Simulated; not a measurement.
**EuNbO3 with scf.algorithm changed**

Level of theory: PBEsol+U (Eu 4 eV), collinear spin, scalar-relativistic; plane waves to 420 eV (PAW set soft_2), k-mesh 4×4×4 shifted by half a step. These are the settings of the reference run.

Cell:

```
cell
1.0
    -4.0145    4.0145    4.0145
     4.0145   -4.0145    4.0145
     4.0145    4.0145   -4.0145
Eu Nb O
4 4 12
Direct
  0.5000 0.5000 0.5000
  0.0000 0.0000 0.5000
  0.0000 0.5000 0.0000
  0.5000 0.0000 0.0000
  0.0000 0.5000 0.5000
  0.5000 0.0000 0.5000
  0.5000 0.5000 0.0000
  0.0000 0.0000 0.0000
  0.0000 0.7500 0.7500
  0.5000 0.2500 0.7500
  0.5000 0.7500 0.2500
  0.0000 0.2500 0.2500
  0.7500 0.5000 0.2500
  0.2500 0.0000 0.2500
  0.2500 0.5000 0.7500
  0.7500 0.0000 0.7500
  0.2500 0.2500 0.0000
  0.7500 0.7500 0.0000
  0.7500 0.2500 0.5000
  0.2500 0.7500 0.5000
```

The reference run of this cell is solved again as a single point with these keys changed:

| key | reference run | changed run |
| --- | --- | --- |
| scf.algorithm | not typed | direct_min |

Does this change matter?



```
                                    quantity  reference run  changed run
energy, changed less reference (meV an atom)              0          0.0
                              pressure (GPa)            0.0          0.0
                        largest force (eV/Å)           0.00         0.00
                        gap on the mesh (eV)           0.00         0.00
                     moment of the cell (μB)          28.41        28.41
```

It took 16 iterations.

Caveats: the reference run: bands were filled unevenly over the k points at some point of the run; the reference run: open f or d shells may hold a state above the lowest; a single point, atoms not relaxed again.

Cost: 3 timed runs behind this (inputs of 5 to 20 atoms) needed 9.1 to 40 s of wall time each, on 8 threads of Arm Neoverse V2. Of these: PBEsol+U single point (20 atoms), 9.1 s; PBEsol+U cell relaxation (5 atoms), 10 s. Launch command: `dft run input.yaml --threads 8 --pin off --max-ram 14336MiB --backend cpu --events-out ev --progress --plain --runs-dir out`. This isn't a like-for-like benchmark. The hosts were shared, and the program was a development build.
